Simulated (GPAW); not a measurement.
Runs of GPAW 26.7.0 on SnSe. Symmetry: Fm-3m, No. 225, cubic system. Conventional cell: a = 6.020 Å, b = 6.020 Å, c = 6.020 Å, α = 90.00°, β = 90.00°, γ = 90.00°. Around Sn (site symmetry m-3m) lie 6 Se at 3.01 Å. Se (site symmetry m-3m) has 6 Sn at 3.01 Å as nearest neighbours. Measurements of this composition are mostly on another form, of space group No. 62.

| task | level | potentials or basis | spin | cell | k mesh | band path | band points | spin axis theta (degrees) | spin axis phi (degrees) | soc after scf | gap on the mesh (eV) | pressure (GPa) | relaxed volume (Å³/atom) |
| --- | --- | --- | --- | --- | --- | --- | --- | --- | --- | --- | --- | --- | --- |
| band structure | PBEsol | PAW data sets generated in the run's folder for this functional, pw | SOC, no magnetisation | as given | 6 × 6 × 6 | GXWKGLUWLK,UX | 60 | 0 | 0 | second variation | - | (a) | - |
| relaxation of cell and atoms | BLYP+D3(BJ) | PAW data sets generated in the run's folder for this functional, pw | off | relaxed | 8 × 8 × 8 | - | - | - | - | - | 0.41 | 0.0 | 27.12 |
| relaxation of cell and atoms | revPBE+D4 | the program's PAW data sets (release 1.2.1) made for this functional, pw | off | relaxed to 5 GPa | 8 × 8 × 8 | - | - | - | - | - | 0.73 | 4.8 | - |
| band structure | PBEsol | PAW data sets generated in the run's folder for this functional, pw | off | as given | 8 × 8 × 8 | GXWKGLUWLK,UX | 100 | - | - | - | - | -2.1 | - |
| relaxation of cell and atoms | RPBE+D4 | the program's PAW data sets (release 1.2.1) made for this functional, pw | off | relaxed | 8 × 8 × 8 | - | - | - | - | - | 0.71 | -0.1 | (b) |
| relaxation of cell and atoms | revPBE | the program's PAW data sets (release 1.2.1) made for this functional, pw | off | relaxed to 10 GPa | 8 × 8 × 8 | - | - | - | - | - | 0.72 | 9.9 | - |
| band structure | revPBE | the program's PAW data sets (release 1.2.1) made for this functional, pw | off | as given | 8 × 8 × 8 | GXWKGLUWLK,UX | 60 | - | - | - | - | 1.9 | - |
| relaxation of cell and atoms | PBEsol+D3(BJ) | PAW data sets generated in the run's folder for this functional, pw | off | relaxed | 8 × 8 × 8 | - | - | - | - | - | 0.73 | 0.0 | (c) |

Alike in all rows: cutoff (eV) 600; smearing fermi-dirac 0.05 eV.

**Question.** Fill in the values left out.

**Answer.** (a) -2.4; (b) 26.22; (c) 25.23.

Caveats: spin-orbit coupling is left out, which moves the levels of the heavy elements (some runs); the real-space grid changes only in steps as the cell moves (some runs); spin-orbit coupling was added after a scalar SCF, so levels and gaps hold it while energy, forces, pressure and moments don't (some runs); this program's spin-orbit splittings come out too wide for heavy elements (some runs).

A k mesh can miss the band edges, and rows without SOC leave out spin-orbit coupling on Se, Sn.

Runs at the PBE level aren't shown here.

Wall-clock times with 2 atoms in the input: BLYP+D3(BJ) cell relaxation, 44 s; revPBE band structure, 45 s; PBEsol band structure (2 runs), 43 to 66 s each; PBEsol+D3(BJ) cell relaxation, 71 s; revPBE cell relaxation, 71 s; revPBE+D4 cell relaxation, 2.2 min; RPBE+D4 cell relaxation, 2.3 min. They ran on one thread of Arm Neoverse V1. Each time covers all that its run computed. The hosts were shared with other jobs, which can slow a run.
